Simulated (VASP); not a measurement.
# NaCoO2 (R-3m) in VASP: further runs

Runs on NaCoO2. Level: PBE. Tasks: single point, relaxation of cell and atoms.

All numbers are computed with VASP 6.6.1; they aren't measurements. Logs are shortened: lines on timing, memory, paths and dates and some standing lists are left out, and cuts for length are marked.

### Step 1. Starting point

It takes space group R-3m (No. 166, trigonal). Conventional cell: a = 2.881 Å, b = 2.881 Å, c = 15.440 Å, α = 90.00°, β = 90.00°, γ = 120.00°. Around Co (site symmetry -3m) lie 6 O at 1.93 Å. Na (site symmetry -3m) has 6 O at 2.30 Å as nearest neighbours. O (site symmetry 3m) is surrounded by 3 Co at 1.93 Å.

The cell is a database's computed one.

### Step 2. Single point, PBE, collinear spin, ferromagnetic start

INCAR

```
PREC = Accurate
ENCUT = 520
EDIFF = 1E-7
ISMEAR = 0
SIGMA = 0.028999999999999998
LREAL = False
LASPH = True
NELM = 100
ALGO = Normal
ISIF = 2
LWAVE = False
LCHARG = False
ISPIN = 2
MAGMOM = 2 0 0 0
LORBIT = 11
LMAXMIX = 4
GGA = PE
```

KPOINTS

```
Automatic mesh
0
Gamma
  11 11 11
```

POSCAR

```
NaCoO2
1.0
    1.4406845822      0.8317796313      5.1466551420
   -1.4406845822      0.8317796313      5.1466551420
    0.0000000000     -1.6635592627      5.1466551420
Co Na O
1 1 2
Direct
    0.5000000000      0.5000000000      0.5000000000
    0.0000000000      0.0000000000      0.0000000000
    0.7694070600      0.7694070600      0.7694070600
    0.2305929400      0.2305929400      0.2305929400
```

Potentials or basis: VASP PAW PBE potentials, release 64 (Co, Na_pv, O).

Run with:

```sh
cat potpaw_PBE.64/Co/POTCAR potpaw_PBE.64/Na_pv/POTCAR potpaw_PBE.64/O/POTCAR > POTCAR
mpirun -np 1 vasp_std > vasp.out
```

OUTCAR:

```text
PREC = Accurate
   ENCUT = 520
   EDIFF = 1E-7
   ISMEAR = 0
   LREAL = False
   LASPH = True
   NELM = 100
   ISIF = 2
   ISPIN = 2
   LORBIT = 11
   GGA = PE

 ion  position               nearest neighbor table
   1  0.500  0.500  0.500-   4 1.93   3 1.93   4 1.93   4 1.93   3 1.93   3 1.93
   2  0.000  0.000  0.000-   3 2.30   4 2.30   3 2.30   3 2.30   4 2.30   4 2.30
   3  0.769  0.769  0.769-   1 1.93   1 1.93   1 1.93   2 2.30   2 2.30   2 2.30
   4  0.231  0.231  0.231-   1 1.93   1 1.93   1 1.93   2 2.30   2 2.30   2 2.30

  LATTYP: Found a trigonal (rhomboedric) cell.
 ALAT       =     5.4088343080
 COS(alpha) =     0.8581071678

  Lattice vectors:

 A1 = (   1.4406845822,   0.8317796313,   5.1466551420)
 A2 = (  -1.4406845822,   0.8317796313,   5.1466551420)
 A3 = (   0.0000000000,  -1.6635592627,   5.1466551420)

Analysis of symmetry for initial positions (statically):
=====================================================================
 Subroutine PRICEL returns:
 Original cell was already a primitive cell.

 Routine SETGRP: Setting up the symmetry group for a
 trigonal (rhombohedral) supercell.

 Subroutine GETGRP returns: Found 12 space group operations
 (whereof 12 operations were pure point group operations)
 out of a pool of 12 trial point group operations.

The static configuration has the point symmetry D_3d.

Analysis of symmetry for dynamics (positions and initial velocities):
=====================================================================
 Subroutine PRICEL returns:
 Original cell was already a primitive cell.

 Routine SETGRP: Setting up the symmetry group for a
 trigonal (rhombohedral) supercell.

 Subroutine GETGRP returns: Found 12 space group operations
 (whereof 12 operations were pure point group operations)
 out of a pool of 12 trial point group operations.

The dynamic configuration has the point symmetry D_3d.

Analysis of structural, dynamic, and magnetic symmetry:
=====================================================================
 Subroutine PRICEL returns:
 Original cell was already a primitive cell.

 Routine SETGRP: Setting up the symmetry group for a
 trigonal (rhombohedral) supercell.

 Subroutine GETGRP returns: Found 12 space group operations
 (whereof 12 operations were pure point group operations)
 out of a pool of 12 trial point group operations.

The overall configuration has the point symmetry D_3d.

 Subroutine INISYM returns: Found 12 space group operations
 (whereof 12 operations are pure point group operations),
 and found     1 'primitive' translations

----------------------------------------------------------------------------------------

                                     Primitive cell

  volume of cell :      37.0044

  direct lattice vectors                    reciprocal lattice vectors
     1.440684582  0.831779631  5.146655142     0.347057230  0.200373585  0.064766984
    -1.440684582  0.831779631  5.146655142    -0.347057230  0.200373585  0.064766984
     0.000000000 -1.663559263  5.146655142     0.000000000 -0.400747170  0.064766984

  length of vectors
     5.408834308  5.408834308  5.408834308     0.405947111  0.405947111  0.405947111

  position of ions in fractional coordinates (direct lattice)
     0.500000000  0.500000000  0.500000000
     0.000000000  0.000000000  0.000000000
     0.769407060  0.769407060  0.769407060
     0.230592940  0.230592940  0.230592940

  ion indices of the primitive-cell ions
   primitive index   ion index
                 1           1
                 2           2
                 3           3
                 4           4

----------------------------------------------------------------------------------------

 KPOINTS: Automatic mesh

Automatic generation of k-mesh.
 Grid dimensions read from file:
 generate k-points for:   11   11   11

 Generating k-lattice:

  Cartesian coordinates                     Fractional coordinates (reciprocal lattice)
     0.031550657  0.018215780  0.005887908     0.090909091  0.000000000 -0.000000000
    -0.031550657  0.018215780  0.005887908     0.000000000  0.090909091 -0.000000000
     0.000000000 -0.036431561  0.005887908     0.000000000  0.000000000  0.090909091

  Length of vectors
     0.036904283  0.036904283  0.036904283

  Shift w.r.t. Gamma in fractional coordinates (k-lattice)
     0.000000000  0.000000000  0.000000000

 Subroutine IBZKPT returns following result:
 ===========================================

 Found    146 irreducible k-points:

 Following reciprocal coordinates:
            Coordinates               Weight
  0.000000  0.000000  0.000000      1.000000
  0.090909  0.000000 -0.000000      6.000000
  0.181818  0.000000 -0.000000      6.000000
  0.272727  0.000000  0.000000      6.000000
  0.363636  0.000000  0.000000      6.000000
  0.454545 -0.000000 -0.000000      6.000000
[... 16 lines left out ...]
 -0.272727  0.181818 -0.000000     12.000000
 -0.181818  0.181818  0.000000      6.000000
 [... further k-points ...]
   k-points           NKPTS =    146   k-points in BZ     NKDIM =    146   number of bands    NBANDS=     19
   number of dos      NEDOS =    301   number of ions     NIONS =      4
   total plane-waves  NPLWV =  64000
   dimension x,y,z NGX =    40 NGY =   40 NGZ =   40
   dimension x,y,z NGXF=    80 NGYF=   80 NGZF=   80
   ions per type =               1   1   2
   NGX,Y,Z   is equivalent  to a cutoff of  12.29, 12.29, 12.29 a.u.
   NGXF,Y,Z  is equivalent  to a cutoff of  24.59, 24.59, 24.59 a.u.
 SYSTEM =  unknown system
   PREC   = accura    normal or accurate (medium, high low for compatibility)
   ISTART =      0    job   : 0-new  1-cont  2-samecut
   ICHARG =      2    charge: 1-file 2-atom 10-const
   ISPIN  =      2    spin polarized calculation?
   LNONCOLLINEAR =      F non collinear calculations
   LSORBIT =      F    spin-orbit coupling
   LASPH  =      T    aspherical Exc in radial PAW
   ENCUT  =  520.0 eV  38.22 Ry    6.18 a.u.  10.06 10.06 10.06*2*pi/ulx,y,z
   NELM   =    100;   NELMIN=  2; NELMDL= -5     # of ELM steps
   EDIFF  = 0.1E-06   stopping-criterion for ELM
   LREAL  =      F    real-space projection
   EDIFFG = 0.1E-05   stopping-criterion for IOM
   NSW    =      0    number of steps for IOM
   IBRION =     -1    ionic relax: 0-MD 1-quasi-New 2-CG
   NFREE  =      0    steps in history (QN), initial steepest desc. (CG)
   ISIF   =      2    stress and relaxation
   ISYM   =      2    0-nonsym 1-usesym 2-fastsym
   POTIM  = 0.5000    time-step for ionic-motion
   TEBEG  =    0.0;   TEEND  =   0.0 temperature during run
   PSTRESS=    0.0 pullay stress
   NELECT =      28.0000    total number of electrons
   NUPDOWN=      -1.0000    fix difference up-down
   EMIN   =  10.00;   EMAX   =-10.00  energy-range for DOS
   EFERMI =   0.00;   METHOD = LEGACY
   ISMEAR =     0;   SIGMA  =   0.03  broadening in eV -4-tet -1-fermi 0-gaus
   EFERMI_NEDOS =   21; number of points for ismear=-14 and -15
   IALGO  =     38    algorithm
   IMIX   =      4    mixing-type and parameters
     AMIX     =   0.40;   BMIX     =  1.00
     AMIX_MAG =   1.60;   BMIX_MAG =  1.00
  volume/ion in A,a.u.               =       9.25        62.43
  Fermi-wavevector in a.u.,A,eV,Ry     =   1.491797  2.819087 30.279190  2.225458
  Thomas-Fermi vector in A             =   2.604406
   LORBIT       =     11    0 simple, 1 ext, 2 COOP (PROOUT), +10 PAW based schemes
   GGA     = PE    functional components
   LHFCALC =     F    Hartree Fock is set to
   AEXX    =    0.0000 exact exchange contribution
   IVDW    =     0    specifies the selected vdW correction
   LEPSILON=     F    determine dielectric tensor
   LRPA    =     F    only Hartree local field effects (RPA)
 spin polarized calculation
 Gauss-broadening in eV      SIGMA  =   0.03
  energy-cutoff  :      520.00
  volume of cell :       37.00
 maximum number of plane-waves:      1021
   NGX = 21   NGY = 21   NGZ = 21

 number of electron      28.0000008 magnetization       0.0001813

 number of electron      28.0000008 magnetization      -0.0000696

 Free energy of the ion-electron system (eV)
  ---------------------------------------------------
  ext. energy  EPLUGINS =         0.00000000
  ---------------------------------------------------
  free energy    TOTEN  =       -23.51803656 eV

  energy without entropy =      -23.51803656  energy(sigma->0) =      -23.51803656

 E-fermi :   6.0989     XC(G=0): -11.6553

 val. band max:        5.9395223423   @ k =  -0.4545   0.3636   0.3636
 cond. band min:       6.9128355978   @ k =  -0.4545   0.2727   0.2727
 fundamental gap:      0.9733132555
 Fermi energy:         6.0989402976

 spin component 1

 k-point     1 :       0.0000    0.0000    0.0000
  band No.  band energies     occupation
      1     -17.2675      1.00000
      2     -17.0564      1.00000
      3     -17.0564      1.00000
      4     -14.0056      1.00000
      5     -12.0861      1.00000
      6      -0.7710      1.00000
[... 505 lines left out ...]
      6       0.0967      1.00000
[... 11 lines left out ...]
     18      16.0928      0.00000
     19      17.7397      0.00000

 [... further k-points ...]

 spin component 2

 k-point     1 :       0.0000    0.0000    0.0000
  band No.  band energies     occupation
      1     -17.2675      1.00000
      2     -17.0564      1.00000
      3     -17.0564      1.00000
      4     -14.0056      1.00000
      5     -12.0861      1.00000
      6      -0.7710      1.00000
[... 505 lines left out ...]
      6       0.0967      1.00000
[... 11 lines left out ...]
     18      16.0928      0.00000
     19      17.7396      0.00000

 [... further k-points ...]

------------------------ aborting loop because EDIFF is reached ----------------------------------------

  FORCE on cell =-STRESS in cart. coord.  units (eV):
  Direction    XX          YY          ZZ          XY          YZ          ZX
  --------------------------------------------------------------------------------------
  -------------------------------------------------------------------------------------
  Total        1.7174658      1.7174658      1.1009783      0.0000000     -0.0000000     -0.0000000
  in kB       74.3609927     74.3609927     47.6689754      0.0000000     -0.0000000     -0.0000000
  external PRESSURE =      65.4636536 kB  Pullay stress =       0.0000000 kB

 VOLUME and BASIS-vectors are now :
 -----------------------------------------------------------------------------
  energy-cutoff  :      520.00
  volume of cell :       37.00
      direct lattice vectors                 reciprocal lattice vectors
     1.440684582  0.831779631  5.146655142     0.347057230  0.200373585  0.064766984
    -1.440684582  0.831779631  5.146655142    -0.347057230  0.200373585  0.064766984
     0.000000000 -1.663559263  5.146655142     0.000000000 -0.400747170  0.064766984

 POSITION                                       TOTAL-FORCE (eV/Angst)
 -----------------------------------------------------------------------------------
      0.00000     -0.00000      7.71998         0.000000     -0.000000      0.000000
      0.00000      0.00000      0.00000         0.000000     -0.000000      0.000000
      0.00000     -0.00000     11.87962         0.000000     -0.000000      0.043385
      0.00000     -0.00000      3.56035         0.000000      0.000000     -0.043385
 -----------------------------------------------------------------------------------
    total drift:                               -0.000000     -0.000000      0.000000

  FREE ENERGIE OF THE ION-ELECTRON SYSTEM (eV)
  ---------------------------------------------------
  free  energy   TOTEN  =       -23.5180365598 eV

  energy  without entropy=      -23.5180365598  energy(sigma->0) =      -23.51803656

 total charge

# of ion       s       p       d       tot
------------------------------------------
    1        0.416   0.629   7.297   8.342
    2        0.073   6.015   0.000   6.088
    3        1.557   3.456   0.000   5.013
    4        1.557   3.456   0.000   5.013
--------------------------------------------------
tot          3.604  13.555   7.297  24.457

 magnetization (x)

# of ion       s       p       d       tot
------------------------------------------
    1        0.000   0.000  -0.000  -0.000
    2        0.000   0.000   0.000   0.000
    3       -0.000   0.000   0.000   0.000
    4       -0.000   0.000   0.000   0.000
--------------------------------------------------
tot          0.000   0.000  -0.000  -0.000
```

Run time: 4 min. Hardware: 1 thread of Intel Xeon 6975P-C (Granite Rapids), shared host; peak memory 0.41 GiB.

What came out:

```yaml
Free_energy: -23.5180 eV
Pressure: 6.5 GPa
Largest_force: 0.043 eV/Å
Band_gap_on_the_k_mesh: 0.97 eV, indirect (least direct gap 1.06 eV)
Net_moment: 0.00 μB per cell
Valence_electrons_inside_the_program's_atomic_spheres: Co 8.34; Na 6.09; O 5.01
```

Forces on the atoms (eV/Å):
```
Co   0.000  0.000  0.000
Na   0.000  0.000  0.000
O    0.000  0.000  0.043
O    0.000  0.000 -0.043
```

Caveat: the starting moments collapsed, and a magnetic state may lie lower; an odd mesh through Γ misses points on the zone boundary, where band edges often lie.

(Continued in part 2 of 3.)
